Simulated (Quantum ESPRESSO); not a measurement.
# CuO (P-1) in Quantum ESPRESSO: equation of state, part 2 of 2

Quantum ESPRESSO 7.5.

### 4 Single point, PBEsol, 10.51 Å³/atom

pw.in

```
&CONTROL
  calculation = 'scf'
  prefix = 'pwscf'
  outdir = './tmp'
  pseudo_dir = './pseudo'
  tprnfor = .true.
  tstress = .true.
  disk_io = 'nowf'
/
&SYSTEM
  ibrav = 0
  nat = 4
  ntyp = 2
  ecutwfc = 56
  ecutrho = 448
  nbnd = 34
  occupations = 'smearing'
  smearing = 'fd'
  degauss = 0.00367493
/
&ELECTRONS
  conv_thr = 8d-10
  electron_maxstep = 120
  mixing_beta = 0.5
/
ATOMIC_SPECIES
Cu    63.5460 cu_pbesol_v1.2.uspp.F.UPF
O     15.9990 o_pbesol_v1.2.uspp.F.UPF
CELL_PARAMETERS angstrom
   2.8601748718    0.0000000000    0.0000000000
   0.0388105168    2.8599548740    0.0000000000
   0.0173779641    0.0171291597    5.1415976211
ATOMIC_POSITIONS crystal
Cu     0.0000000000    0.5000000000    0.0000000000
Cu     0.5000000000    0.0000000000    0.5000000000
O      0.9984239700    0.0016717800    0.7498871000
O      0.0015760300    0.9983282200    0.2501129000
K_POINTS automatic
9 9 5 0 0 0
```

Run with:

```console
> OMP_NUM_THREADS=1 mpirun -n 2 pw.x -nk 2 -in pw.in > pw.out
```

Results (log left out):

```yaml
Free_energy: -11855.5619 eV
Pressure: 2.1 GPa
Largest_force: 0.012 eV/Å
Band_gap_on_the_k_mesh: none (metal or under the smearing width)
```

Caveat: the run has no spin polarisation; semilocal functionals often make such compounds metallic where correlation or magnetic order opens a gap, which also shifts bond lengths.

### 5 Single point, PBEsol, 10.73 Å³/atom

pw.in, as its differences from that of step 4:

```diff
@@ -29,5 +29,5 @@
 CELL_PARAMETERS angstrom
-   2.8601748718    0.0000000000    0.0000000000
-   0.0388105168    2.8599548740    0.0000000000
-   0.0173779641    0.0171291597    5.1415976211
+   2.8795009639    0.0000000000    0.0000000000
+   0.0390727580    2.8792794796    0.0000000000
+   0.0174953863    0.0172449008    5.1763391994
 ATOMIC_POSITIONS crystal
```

Run with:

```console
> OMP_NUM_THREADS=1 mpirun -n 2 pw.x -nk 2 -in pw.in > pw.out
```

The run converged. Its results:

- Free energy: -11855.5659 eV
- Pressure: -1.4 GPa
- Largest force: 0.012 eV/Å
- Band gap on the k mesh: none (metal or under the smearing width)

Caveat: the run has no spin polarisation; semilocal functionals often make such compounds metallic where correlation or magnetic order opens a gap, which also shifts bond lengths.

### 6 Single point, PBEsol, 10.94 Å³/atom

pw.in, as its differences from that of step 5:

```diff
@@ -29,5 +29,5 @@
 CELL_PARAMETERS angstrom
-   2.8795009639    0.0000000000    0.0000000000
-   0.0390727580    2.8792794796    0.0000000000
-   0.0174953863    0.0172449008    5.1763391994
+   2.8985710625    0.0000000000    0.0000000000
+   0.0393315255    2.8983481113    0.0000000000
+   0.0176112532    0.0173591088    5.2106205905
 ATOMIC_POSITIONS crystal
```

Potentials or basis: GBRV 1.5 PBEsol.

Run with:

```console
> OMP_NUM_THREADS=1 mpirun -n 2 pw.x -nk 2 -in pw.in > pw.out
```

Results (log left out):

| Item | Value |
| --- | --- |
| Free energy | -11855.5517 eV |
| Pressure | -4.6 GPa |
| Largest force | 0.013 eV/Å |
| Band gap on the k mesh | none (metal or under the smearing width) |

Caveat: the run has no spin polarisation; semilocal functionals often make such compounds metallic where correlation or magnetic order opens a gap, which also shifts bond lengths.

### 7 Single point, PBEsol, 11.16 Å³/atom

pw.in, as its differences from that of step 6:

```diff
@@ -29,5 +29,5 @@
 CELL_PARAMETERS angstrom
-   2.8985710625    0.0000000000    0.0000000000
-   0.0393315255    2.8983481113    0.0000000000
-   0.0176112532    0.0173591088    5.2106205905
+   2.9173934799    0.0000000000    0.0000000000
+   0.0395869322    2.9171690810    0.0000000000
+   0.0177256152    0.0174718334    5.2444567372
 ATOMIC_POSITIONS crystal
```

Potentials or basis: GBRV 1.5 PBEsol.

Run with:

```console
> OMP_NUM_THREADS=1 mpirun -n 2 pw.x -nk 2 -in pw.in > pw.out
```

pw.out:

```text
This program is part of the open-source Quantum ESPRESSO suite
     for quantum simulation of materials; please cite
         "P. Giannozzi et al., J. Phys.:Condens. Matter 21 395502 (2009);
         "P. Giannozzi et al., J. Phys.:Condens. Matter 29 465901 (2017);
         "P. Giannozzi et al., J. Chem. Phys. 152 154105 (2020);
     in publications or presentations arising from this work. More details at

     Message from routine setup:
     using ibrav=0 with symmetry is DISCOURAGED, use correct ibrav instead

     K-points division:     npool     =       2
     Subspace diagonalization in iterative solution of the eigenvalue problem:
     a serial algorithm will be used

     G-vector sticks info
     --------------------
     sticks:   dense  smooth     PW     G-vecs:    dense   smooth      PW
     Sum        1089     549    165                48277    17021    2845

     Using Slab Decomposition

     bravais-lattice index     =            0
     lattice parameter (alat)  =       5.5131  a.u.
     unit-cell volume          =     301.1991 (a.u.)^3
     number of atoms/cell      =            4
     number of atomic types    =            2
     number of electrons       =        50.00
     number of Kohn-Sham states=           34
     kinetic-energy cutoff     =      56.0000  Ry
     charge density cutoff     =     448.0000  Ry
     scf convergence threshold =      8.0E-10
     mixing beta               =       0.5000
     number of iterations used =            8  plain     mixing
     Exchange-correlation= SLA  PW   PSX  PSC
[... 53 lines left out ...]
         3        O      tau(   3) = (   1.0030028   0.0061626   1.3480357  )
         4        O      tau(   4) = (   0.0166423   0.9997493   0.4496158  )

     number of k points=   203  Fermi-Dirac smearing, width (Ry)=  0.0037

     Number of k-points >= 100: set verbosity='high' to print them.

     Dense  grid:    48277 G-vectors     FFT dimensions: (  40,  40,  72)

     Smooth grid:    17021 G-vectors     FFT dimensions: (  27,  27,  48)

     Check: negative core charge=   -0.000002

     Initial potential from superposition of free atoms

     starting charge      48.0000, renormalised to      50.0000
     Starting wfcs are   34 randomized atomic wfcs

     Self-consistent Calculation

     iteration #  1     ecut=    56.00 Ry     beta= 0.50
     Davidson diagonalization with overlap
     ethr =  1.00E-02,  avg # of iterations =  4.4

     total energy              =    -868.28157058 Ry
     estimated scf accuracy    <       5.63366643 Ry
[... 99 lines left out ...]
     iteration # 16     ecut=    56.00 Ry     beta= 0.50
     Davidson diagonalization with overlap
     ethr =  4.36E-12,  avg # of iterations =  2.0

     End of self-consistent calculation

     Number of k-points >= 100: set verbosity='high' to print the bands.

     the Fermi energy is    10.1818 ev

!    total energy              =    -871.36473900 Ry
     estimated scf accuracy    <          4.0E-10 Ry
     smearing contrib. (-TS)   =      -0.00144230 Ry
     internal energy E=F+TS    =    -871.36329670 Ry

     The total energy is F=E-TS. E is the sum of the following terms:
     one-electron contribution =    -657.50202580 Ry
     hartree contribution      =     352.60838485 Ry
     xc contribution           =     -90.89303043 Ry
     ewald contribution        =    -475.57662532 Ry

     convergence has been achieved in  16 iterations

     Forces acting on atoms (cartesian axes, Ry/au):

     atom    1 type  1   force =     0.00000000    0.00000000    0.00000000
     atom    2 type  1   force =     0.00000000    0.00000000    0.00000000
     atom    3 type  2   force =     0.00027858   -0.00033056    0.00032421
     atom    4 type  2   force =    -0.00027858    0.00033056   -0.00032421

     Total force =     0.000764     Total SCF correction =     0.000008

     Computing stress (Cartesian axis) and pressure

          total   stress  (Ry/bohr**3)                   (kbar)     P=      -75.64
  -0.00038085  -0.00000881  -0.00000217          -56.02       -1.30       -0.32
  -0.00000881  -0.00038273  -0.00000154           -1.30      -56.30       -0.23
  -0.00000217  -0.00000154  -0.00077892           -0.32       -0.23     -114.58

=------------------------------------------------------------------------------=
   JOB DONE.
=------------------------------------------------------------------------------=
```

What came out:

```yaml
Free_energy: -11855.5212 eV
Pressure: -7.6 GPa
Largest_force: 0.014 eV/Å
Band_gap_on_the_k_mesh: none (metal or under the smearing width)
```

Caveat: the run has no spin polarisation; semilocal functionals often make such compounds metallic where correlation or magnetic order opens a gap, which also shifts bond lengths.

### 8 Single point, PBEsol, 11.37 Å³/atom

pw.in, as its differences from that of step 7:

```diff
@@ -29,5 +29,5 @@
 CELL_PARAMETERS angstrom
-   2.9173934799    0.0000000000    0.0000000000
-   0.0395869322    2.9171690810    0.0000000000
-   0.0177256152    0.0174718334    5.2444567372
+   2.9359761050    0.0000000000    0.0000000000
+   0.0398390851    2.9357502767    0.0000000000
+   0.0178385202    0.0175831220    5.2778618209
 ATOMIC_POSITIONS crystal
```

Run with:

```console
> OMP_NUM_THREADS=1 mpirun -n 2 pw.x -nk 2 -in pw.in > pw.out
```

It converged, with:

| Property | Result |
| --- | --- |
| Free energy | -11855.4763 eV |
| Pressure | -10.1 GPa |
| Largest force | 0.015 eV/Å |
| Band gap on the k mesh | none (metal or under the smearing width) |

Caveat: the run has no spin polarisation; semilocal functionals often make such compounds metallic where correlation or magnetic order opens a gap, which also shifts bond lengths.

### 9 Equation of state, PBEsol

Potentials or basis: GBRV 1.5 PBEsol.

This step only gathers the single runs of the series.

What came out:

```yaml
Equilibrium_volume: 10.67 Å³/atom
Bulk_modulus_at_fixed_shape_and_positions: 175 GPa
Pressure_derivative_of_the_bulk_modulus: 4.7
```

Energy against volume, from the lowest point:
```csv
volume (Å³/atom),energy (meV/atom)
10.085,18.97
10.300,7.12
10.515,1.01
10.729,0.00
10.944,3.55
11.158,11.17
11.373,22.41
```

Caveat: the cell was scaled at fixed shape and fractional positions, which overstates the stiffness of a crystal with free parameters, most of all of layers and chains; the run has no spin polarisation.
